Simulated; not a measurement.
## Defect calculation, host WS₂

All numbers below come from DFT PBE, scalar-relativistic, plane waves, PAW. Settings: 420 eV cutoff, 2×2×2 k-mesh, shifted by half a step, Gaussian smearing of 0.01 eV, collinear spin.

Host crystal, relaxed:

```
W S
1.0
     1.59387    0.92022    7.47445
    -1.59387    0.92022    7.47445
     0.00000   -1.84045    7.47445
W S
1 2
Direct
  0.00068 0.00068 0.00068
  0.40407 0.40407 0.40407
  0.26395 0.26395 0.26395
```

Supercell of 39 atoms, rows in host cell vectors: 2 -2 -1; -2 -1 2; -1 2 -2. Atoms relax at the host's cell from a start displaced at random by 0.05 Å near the defect, so other minima may exist. The cell is small, so energies carry finite-size errors of tenths of an eV. The host's Kohn–Sham gap is 1.64 eV. Atoms are taken from and returned to the elements' standard states. Charged cells are corrected for image charges with the computed static dielectric tensor (mean 8.8) and aligned with the host's potential at far atoms (alignment terms reach 0.05 eV). No band-filling term is added, and the Fermi level counts from the host's valence band top.

Spin-orbit coupling is left out, which matters for the bands and energies of heavy elements. Starting moments were lost in some runs.

The defect is a foreign atom on a W site at (0.001, 0.001, 0.001) of the host cell.

| charge | E_f at the valence band top (eV) | over the neutral state (eV) | moment (μB) | largest move (Å) | atoms near the site |
| --- | --- | --- | --- | --- | --- |
| +1 | 0.61 | -1.28 | 0.00 | 0.02 | 6 S at 2.40 Å |
| 0 | 1.89 | 0.00 | 1.00 | 0.14 | 2 S at 2.37 Å, 4 S at 2.42 Å |
| -1 | 3.54 | 1.65 | 0.00 | 0.28 | 2 S at 2.36 Å, 4 S at 2.44 Å, 1 W at 2.93 Å, 1 W at 2.94 Å |

Among the charges computed the stable one is +1 at the valence band top, changing to 0 at 1.28 eV.

Problem. Which element is it? Judge by the nearest distance in charge 0 and covalent radii.
A. Be
B. Re
C. B
D. Ca
E. Na

Solution. B. The nearest neighbour is S at 2.37 Å, and the summed covalent radii with S are 1.89 Å for B, 2.01 Å for Be, 2.81 Å for Ca, 2.71 Å for Na, 2.56 Å for Re, so Re fits best. Bonds can miss such sums by a tenth of an ångström or more.

This form isn't the usual stable structure of the compound.

Timing: 7 of the runs behind this needed 3.5 s to 3.2 min of wall time each (median 25 s), on 1 to 10 threads of various AMD EPYC and Intel Xeon processors (where recorded). Among them: PBE single point, 8.5 s on 4 threads; PBE relaxation (3 runs), 2.2 to 3.2 min each on 4 threads. Launch command of the longest: `dft run input.yaml --threads 4 --pin off --max-ram 10240MiB --backend cpu --events-out ev --progress --plain --runs-dir out`. This isn't a like-for-like benchmark. Some machines were shared with other jobs. The program was a development build.
